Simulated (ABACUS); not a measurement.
Crystal: KCrO2.

```xyz
4
Lattice="1.5221 0.8788 5.9641 -1.5221 0.8788 5.9641 0.0000 -1.7576 5.9641" Properties=species:S:1:pos:R:3 pbc="T T T"
Cr    0.0000    0.0000    8.9461
K     0.0000    0.0000    0.0000
O     0.0000    0.0000   13.8826
O     0.0000    0.0000    4.0096
```

```yaml
Program: ABACUS 3.10.1
Task: single point
Functional: PBE
Potentials_or_basis: PseudoDojo NC SR 0.4.1 PBE standard
Cutoff: 1293 eV
Density_cutoff: 5170 eV
Basis: plane waves
k_mesh: 10 × 10 × 10
Occupations: fermi-dirac, width 0.05 eV
Spin: collinear spin, ferromagnetic start
Starting_moments: "[3.0, 0.0, 0.0, 0.0] μB"
```

On this cell: pressure 3.6 GPa; largest force 0.159 eV/Å; net moment 3.00 μB per cell; band gap on the k mesh 1.40 eV, indirect (least direct gap 1.67 eV).

The same run follows on a disturbed copy (atoms moved at random, drawn with an rms of 0.05 Å):

```xyz
4
Lattice="1.5221 0.8788 5.9641 -1.5221 0.8788 5.9641 0.0000 -1.7576 5.9641" Properties=species:S:1:pos:R:3 pbc="T T T"
Cr   -0.0314    0.0159    8.9291
K    -0.0392    0.0330    0.0106
O    -0.0197   -0.0452   13.8896
O     0.0056   -0.0471    4.0104
```

Task: What does the disturbed cell give?

Result: The energy moves by +9.7 meV/atom; pressure 4.1 GPa; largest force 0.903 eV/Å; net moment 3.00 μB per cell; band gap on the k mesh 1.38 eV, indirect (least direct gap 1.67 eV).

Forces in eV/Å, atoms in the order of the input:
```
Cr   0.285 -0.718  0.467
K    0.060 -0.159 -0.132
O   -0.037  0.478 -0.098
O   -0.308  0.399 -0.237
```

Stress tensor (GPa, compression positive):
```
 5.20 -0.16 -0.81
-0.16  5.66 -0.31
-0.81 -0.31  1.49
```

Caveats: a cell with one magnetic atom can't hold antiferromagnetic order, which such compounds often take.

A k mesh can miss the band edges.

Cost: of two timed runs behind this (PBE single point; inputs of 4 atoms), the shorter took 4.6 min of wall time and the longer 14 min, on 4 MPI ranks of AMD EPYC 9R45 (Zen 5). Launch command: `OMP_NUM_THREADS=1 mpirun -np 4 abacus > log`. The hosts were shared with other jobs, which can slow a run.
